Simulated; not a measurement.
This script for a convergence test of the plane-wave cutoff of MgAl2C2, space group P-3m1 with the program, Python API holds a mistake.

`mgal2c2.xyz`
```text
5
Lattice="3.377 0.0 0.0 -1.6885 2.92456779 0.0 0.0 0.0 5.817" Properties=species:S:1:pos:R:3 pbc="T T T"
Mg    0.00000000    0.00000000    0.00000000
Al   -0.00000000    1.94971186    2.19475410
Al    1.68850000    0.97485593    3.62224590
C    -0.00000000    1.94971186    4.27316820
C     1.68850000    0.97485593    1.54383180
```

`ecut.py`
```python
"""Convergence of MgAl2C2 with the plane-wave cutoff."""

import dft as az
from tabulate import tabulate

xtal = az.Crystal.from_extxyz("old_mgal2c2.xyz")

calc = xtal.calculation().kpoints(mesh=(6, 6, 4)).occupations("fixed").functional("lda").stress()

rows = []
for value in [250, 350, 450, 550]:
    report = calc.basis(value).run(threads=1, pin="off").report
    rows.append((value, report["free_energy_ev"] / len(report["lattice"]["sites"]), report["n_iterations"], sum(report["stress_gpa"][i][i] for i in range(3)) / 3, report["n_pw"]))

print(tabulate(rows, headers=["cutoff (eV)", "F/atom (eV)", "iterations", "P (GPa)", "plane waves"], floatfmt=".4f", tablefmt="grid"))

# the last row is the reference
for row in rows[:-1]:
    shift = 1000 * (row[1] - rows[-1][1])
    print(f"{row[0]}: {shift:+.2f} meV/atom" + ("  (within 1 meV)" if abs(shift) < 1 else ""))
```

Running `python ecut.py` prints:
```text
Traceback (most recent call last):
  File "ecut.py", line 6, in <module>
    xtal = az.Crystal.from_extxyz("old_mgal2c2.xyz")
  ...
FileNotFoundError: [Errno 2] No such file or directory: 'old_mgal2c2.xyz'
```
(Library frames cut from the traceback.)

Find the fault and give the corrected script.

The fault: the structure file's name is wrong. The correction:

```diff
--- before
+++ after
@@ -5,3 +5,3 @@
 
-xtal = az.Crystal.from_extxyz("old_mgal2c2.xyz")
+xtal = az.Crystal.from_extxyz("mgal2c2.xyz")
```

After the fix:

Output of `python ecut.py`:
```text
DeckWarning: basis.ecutwfc = 250 eV is below the records' recommended 420 eV, and the density's cutoff is lower with it unless basis.ecutrho_ratio is high enough to keep the records' density cutoff: compare with a run at a higher cutoff
DeckWarning: basis.ecutwfc = 350 eV is below the records' recommended 420 eV, and the density's cutoff is lower with it unless basis.ecutrho_ratio is high enough to keep the records' density cutoff: compare with a run at a higher cutoff
+---------------+---------------+--------------+-----------+---------------+
|   cutoff (eV) |   F/atom (eV) |   iterations |   P (GPa) |   plane waves |
+===============+===============+==============+===========+===============+
|           250 |     -682.3991 |            7 |   -3.5279 |           537 |
+---------------+---------------+--------------+-----------+---------------+
|           350 |     -682.6565 |            7 |   -3.4566 |           845 |
+---------------+---------------+--------------+-----------+---------------+
|           450 |     -682.6780 |            7 |   -3.6405 |          1275 |
+---------------+---------------+--------------+-----------+---------------+
|           550 |     -682.6785 |            7 |   -3.6379 |          1679 |
+---------------+---------------+--------------+-----------+---------------+
250: +279.36 meV/atom
350: +21.93 meV/atom
450: +0.48 meV/atom  (within 1 meV)
```
(Warnings from the package without file and line.)

Pressure is positive in compression. The starting cell is as deposited in a crystallographic database; the results hold for this polymorph, which needn't be the stable one. Shifts are counted from the last row, which is itself no proven limit. Finished in 4.9 s on 1 thread of Arm Neoverse V2, with other jobs on the host, peak memory 0.38 GiB.
